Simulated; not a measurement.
The system is TaRu.

```xyz
2
Lattice="1.6541 -2.3416 0.0000 1.6541 2.3416 0.0000 0.0000 0.0000 4.1624" Properties=species:S:1:pos:R:3 pbc="T T T"
Ta    1.6541    0.0000    2.0812
Ru    0.0000    0.0000    0.0000
```

The cell comes from a database or a generator and needn't be the stable form of this composition.

Base run:

| Property | Result |
| --- | --- |
| Program | unnamed code |
| Functional | PBEsol |
| Potentials or basis | all-electron LAPW, scalar-relativistic |
| Cutoff | 296 eV (chosen from the basis error) |
| Basis error allowed | 0.001 eV/atom |
| k mesh | 10 × 10 × 7 |
| Occupations | gaussian, width 0.1 eV |
| Spin | no spin polarisation |

Its results: band gap on the k mesh none (metal or under the smearing width); pressure -8.7 GPa.

The run is repeated on the same cell with these changes: functional from PBEsol to RPBE; occupations from gaussian, width 0.1 eV to gaussian, width 0.05 eV. What comes out?

Band gap on the k mesh none (metal or under the smearing width); pressure 3.1 GPa.

Wall times with 2 atoms in the input: RPBE single point, 54 s; PBEsol single point, 56 s. They ran on one thread of Arm Neoverse V2. Each time covers all that its run computed. The hosts were shared, and the program was a development build.
